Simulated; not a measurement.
A sound run on TiCo (Pm-3m), parallel moments (DFT, PBE, all-electron LAPW, scalar-relativistic):

```yaml
crystal:
  lattice:
    - [2.98611099, 0.0, 0.0]
    - [0.0, 2.98611099, 0.0]
    - [0.0, 0.0, 2.98611099]
  atoms:
    - { symbol: Ti, position: [0.0, 0.0, 0.0], spin: 1.0 }
    - { symbol: Co, position: [0.5, 0.5, 0.5], spin: 2.0 }
magnetization:
  spin_polarized: true
kpoints:
  mp_grid: { grid: [13, 13, 13] }
scf:
  occupations: { method: fermi_dirac, width: 0.03 }
  lower_state_search: "off"
hamiltonian:
  xc: pbe
  pseudopotentials: { kind: all_electron, lapw: { basis_error: 0.001 } }
output:
  forces: true
  stress: true
  eigenvalues: true
  populations: true
```

It converged in 17 iterations. Site moments (μB): Ti1 -0.05, Co2 0.99. Cell moment 0.88 μB. Pressure -0.11 GPa.

The input is then changed, output keys apart:

```diff
-  spin_polarized: true
+  spin_polarized: [1, 2]
+  max_iter: 80
```

**Question.** How does the run end?

**Answer.** The program refused the input. The fault put in on purpose is a value of the wrong type; the log may name another complaint first.
```
Error: YAML parse error: error: line 10 column 19: expected string scalar
  --> <input>:10:19
   |
 8 |     - { symbol: Co, position: [0.5, 0.5, 0.5], spin: 2.0 }
 9 | magnetization:
10 |   spin_polarized: [1, 2]
   |                   ^ expected string scalar
11 | kpoints:
12 |   mp_grid: { grid: [13, 13, 13] }
   |
```
